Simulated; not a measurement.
# Bi2Te2Se (R-3m): further runs

Runs on Bi2Te2Se. Level: PBE. Tasks: single point.

Program: an electronic-structure code. These are calculated values, not measurements. Logs are shortened: lines on timing, memory, paths and dates and some standing lists are left out, and cuts for length are marked.

### 1 Starting point

Symmetry: R-3m, No. 166, trigonal system. Conventional cell: a = 4.322 Å, b = 4.322 Å, c = 31.757 Å, α = 90.00°, β = 90.00°, γ = 120.00°. Around Bi (site symmetry 3m) lie 3 Te at 3.05 Å and 3 Se at 3.11 Å. Te (site symmetry 3m) has 3 Bi at 3.05 Å as nearest neighbours. Around Se (site symmetry -3m) lie 6 Bi at 3.11 Å.

The cell is a database's computed one.

### 2 Single point, PBE

File input.yaml:

```yaml
crystal:
  lattice:
    - [2.1609687617, 1.2476358963, 10.5855712543]
    - [-2.1609687617, 1.2476358963, 10.5855712543]
    - [0.0, -2.4952717926, 10.5855712543]
  atoms:
    - { symbol: Bi, position: [0.39172124, 0.39172124, 0.39172124] }
    - { symbol: Bi, position: [0.60827876, 0.60827876, 0.60827876] }
    - { symbol: Te, position: [0.78040487, 0.78040487, 0.78040487] }
    - { symbol: Te, position: [0.21959513, 0.21959513, 0.21959513] }
    - { symbol: Se, position: [0.0, 0.0, 0.0] }
kpoints:
  mp_grid: { grid: [7, 7, 7] }
scf:
  occupations: { method: fermi_dirac, width: 0.05 }
hamiltonian:
  xc: pbe
  pseudopotentials:
    kind: all_electron
    lapw: { basis_error: 0.002 }
    nuclear_model: point
output:
  forces: true
  stress: true
  eigenvalues: true
```

Potentials or basis: all-electron LAPW, point nuclei.

The run is started by

```bash
$ dft run input.yaml --threads 4 --pin off --max-ram 12288MiB --backend cpu --events-out ev --progress --plain --runs-dir out
```

Standard output:

```text
Warning: RAYON_NUM_THREADS=4 ignored (pool sized by the plan → 4); use --threads N
LAPW: plane waves up to 7.067 Å⁻¹, error target 2.0e-3 eV per atom; small_component_spin mean_spin; Se in spheres of 1.553 Å, 24 of its electrons in bands, Dirac shells []; Te in spheres of 1.497 Å, 24 of its electrons in bands, Dirac shells []; Bi in spheres of 1.555 Å, 37 of its electrons in bands, Dirac shells [] (how accurate: hamiltonian.pseudopotentials.lapw.basis_error, Limitations)
Engine: dft, aarch64-unknown-linux-gnu
Pseudopotentials: kind: all_electron
Pseudopotential: Bi, LAPW, valence charge 37, lapw/all_electron/scalar/Bi, Koelling and Harmon's equation, point nucleus
Pseudopotential: Te, LAPW, valence charge 24, lapw/all_electron/scalar/Te, Koelling and Harmon's equation, point nucleus
Pseudopotential: Se, LAPW, valence charge 24, lapw/all_electron/scalar/Se, Koelling and Harmon's equation, point nucleus
Functional definition: PBE
  parameter kappa = 0.804
  parameter beta = 0.06672455060314922
  exchange = pbe_x(kappa = kappa, mu = beta*pi^2/3)
  correlation = pbe_c(beta = beta)
[... 41 lines left out ...]
  E_atoms      = -1607652.791989  (free atoms, spherical and without spin; not in F)
  Σ components = -1607671.813355   (vs F -1607671.813355, Δ=0.00e0)
  Basis errors (estimates in eV, not in F): energy 6.7e-4 per atom: plane waves 6.1e-4 (3.4e-4 summed), levels above the bands 3.9e-72, relativity 4.7e-8, radial functions 6.5e-5, core shells 2.3e-8; eigenvalues (radial functions only) 2.2e-5; not estimated: angular momenta, meshes, grids; target (lapw.basis_error) 2.0e-3; muffin-tin radii Se 1.553 Å, Te 1.497 Å, Bi 1.555 Å
--- Forces (eV/Å), atoms counted from 1 ---
  atom   1  Bi     0.00000000    -0.00000000    -0.04961265
  atom   2  Bi     0.00000000     0.00000000     0.04961265
  atom   3  Te     0.00000000    -0.00000000     0.13963439
  atom   4  Te     0.00000000     0.00000000    -0.13963439
  atom   5  Se    -0.00000000     0.00000000     0.00000000
  max |Σ_I F_I| component: 3.16e-30 eV/Å
--- Stress (GPa, compression-positive) ---
        0.920592       0.000000       0.000000
        0.000000       0.920592      -0.000000
        0.000000      -0.000000       0.846894
  P = ⅓ Tr σ = 0.8960 GPa (8.960 kbar)
--- Band table (eV; the first three rows and the last of 44) ---
  k-point 0: bands = ["-196.9830", "-148.5025", "-148.5025", "-142.9992", "-142.9992", "-137.9688", "-137.9688", "-137.9666", "-137.9666", "-137.9666", "-137.9666", "-137.9662", "-137.9662", "-137.9647", "-137.9647", "-137.9647", "-137.9647", "-137.9647", "-137.9647", "-136.4571", "-136.4405", "-136.4405", "-98.5294", "-98.5294", "-98.5294", "-98.5294", "-98.5240", "-98.5240", "-81.1128", "-81.1128", "-81.1128", "-81.1128", "-81.1096", "-81.1096", "-36.6659", "-36.6630", "-36.6630", "-36.6495", "-36.6495", "-25.8599", "-25.8599", "-25.8595", "-25.8595", "-25.8537", "-25.8537", "-25.8534", "-25.8534", "-25.8507", "-25.8505", "-12.4972", "-12.4972", "-12.4950", "-12.4950", "-12.4873", "-12.4857", "-12.4836", "-12.4836", "-12.4797", "-12.4797", "-3.1594", "-1.9937", "-1.1435", "1.7082", "2.1464", "8.5457", "8.6369", "8.6369", "8.6672", "9.3420", "9.3420", "9.7376", "9.7376", "10.3494", "10.8265", "11.7516", "11.7516", "12.5713", "12.9199", "12.9199", "16.2295", "16.8842", "16.9936", "16.9936", "17.0014", "17.8038", "17.8038", "18.3676", "18.5013"]
  k-point 1: bands = ["-196.9830", "-148.5025", "-148.5025", "-142.9992", "-142.9992", "-137.9688", "-137.9688", "-137.9666", "-137.9666", "-137.9666", "-137.9666", "-137.9662", "-137.9662", "-137.9647", "-137.9647", "-137.9647", "-137.9647", "-137.9647", "-137.9647", "-136.4571", "-136.4405", "-136.4405", "-98.5294", "-98.5294", "-98.5294", "-98.5294", "-98.5240", "-98.5240", "-81.1128", "-81.1128", "-81.1128", "-81.1128", "-81.1096", "-81.1096", "-36.6659", "-36.6630", "-36.6630", "-36.6495", "-36.6495", "-25.8599", "-25.8597", "-25.8595", "-25.8592", "-25.8538", "-25.8537", "-25.8534", "-25.8533", "-25.8505", "-25.8503", "-12.4988", "-12.4962", "-12.4943", "-12.4922", "-12.4864", "-12.4855", "-12.4840", "-12.4834", "-12.4810", "-12.4795", "-3.0001", "-1.8278", "-1.0469", "1.6073", "1.9447", "7.6109", "7.8956", "8.2500", "8.4007", "9.1832", "9.3695", "9.6078", "9.6329", "9.8414", "11.7133", "12.2088", "12.2806", "12.6646", "13.0413", "13.3470", "15.6567", "16.2633", "17.1968", "17.2111", "17.3431", "17.9056", "18.0382", "18.2485", "19.3898"]
  k-point 2: bands = ["-196.9830", "-148.5025", "-148.5025", "-142.9992", "-142.9992", "-137.9688", "-137.9688", "-137.9666", "-137.9666", "-137.9666", "-137.9666", "-137.9662", "-137.9662", "-137.9647", "-137.9647", "-137.9647", "-137.9647", "-137.9647", "-137.9647", "-136.4571", "-136.4405", "-136.4405", "-98.5294", "-98.5294", "-98.5294", "-98.5294", "-98.5240", "-98.5240", "-81.1128", "-81.1128", "-81.1128", "-81.1128", "-81.1096", "-81.1096", "-36.6659", "-36.6630", "-36.6630", "-36.6495", "-36.6494", "-25.8598", "-25.8595", "-25.8592", "-25.8587", "-25.8540", "-25.8537", "-25.8536", "-25.8532", "-25.8501", "-25.8500", "-12.5038", "-12.4999", "-12.4896", "-12.4895", "-12.4871", "-12.4854", "-12.4828", "-12.4807", "-12.4788", "-12.4784", "-2.5588", "-1.3692", "-0.8173", "1.1428", "1.4793", "6.4104", "7.3283", "7.5167", "7.6973", "8.6010", "8.6395", "9.4158", "9.5969", "9.9199", "11.5379", "12.4684", "12.6960", "13.2545", "13.6326", "14.4515", "14.7966", "16.6272", "16.9392", "17.9494", "18.1287", "18.2040", "18.5491", "19.0785", "19.6485"]
  k-point 43: bands = ["-196.9830", "-148.5025", "-148.5025", "-142.9992", "-142.9992", "-137.9688", "-137.9688", "-137.9666", "-137.9666", "-137.9666", "-137.9666", "-137.9662", "-137.9662", "-137.9647", "-137.9647", "-137.9647", "-137.9647", "-137.9647", "-137.9647", "-136.4571", "-136.4405", "-136.4405", "-98.5294", "-98.5294", "-98.5294", "-98.5294", "-98.5240", "-98.5240", "-81.1128", "-81.1128", "-81.1128", "-81.1128", "-81.1096", "-81.1096", "-36.6659", "-36.6630", "-36.6630", "-36.6495", "-36.6495", "-25.8599", "-25.8597", "-25.8595", "-25.8592", "-25.8538", "-25.8537", "-25.8534", "-25.8533", "-25.8505", "-25.8503", "-12.4988", "-12.4962", "-12.4943", "-12.4922", "-12.4864", "-12.4855", "-12.4841", "-12.4834", "-12.4810", "-12.4796", "-2.9881", "-1.9086", "-0.9242", "1.3382", "2.1685", "7.5554", "8.1518", "8.2664", "8.4138", "8.7580", "9.0721", "9.7416", "9.7870", "10.1991", "11.4422", "12.0621", "12.2606", "12.8569", "13.1614", "13.3747", "15.7132", "16.4162", "16.7933", "17.2082", "17.3098", "17.6922", "18.1732", "18.6301", "18.9975"]
```

Run time: 47 s. Hardware: 4 threads of Arm Neoverse N1, shared host; peak memory 0.97 GiB.

What came out:

| Property | Result |
| --- | --- |
| Free energy | -1607671.8134 eV |
| Pressure | 0.9 GPa |
| Largest force | 0.140 eV/Å |
| Band gap on the k mesh | 0.48 eV, direct |

Forces in eV/Å, atoms in the order of the input:
```
Bi   0.000  0.000 -0.050
Bi   0.000  0.000  0.050
Te   0.000  0.000  0.140
Te   0.000  0.000 -0.140
Se   0.000  0.000  0.000
```

Levels at points of the mesh, in eV from the valence-band top:
```csv
k point,band 71,band 72,band 73,band 74,band 75,band 76
"(0.00, 0.00, 0.00)",-0.61,-0.61,0.00,0.48,1.40,1.40
```

Caveat: spin-orbit coupling is left out, which as a rule narrows the gap of such compounds by several tenths of an eV; an odd mesh through Γ misses points on the zone boundary, where band edges often lie.

(Continued in part 2 of 2.)
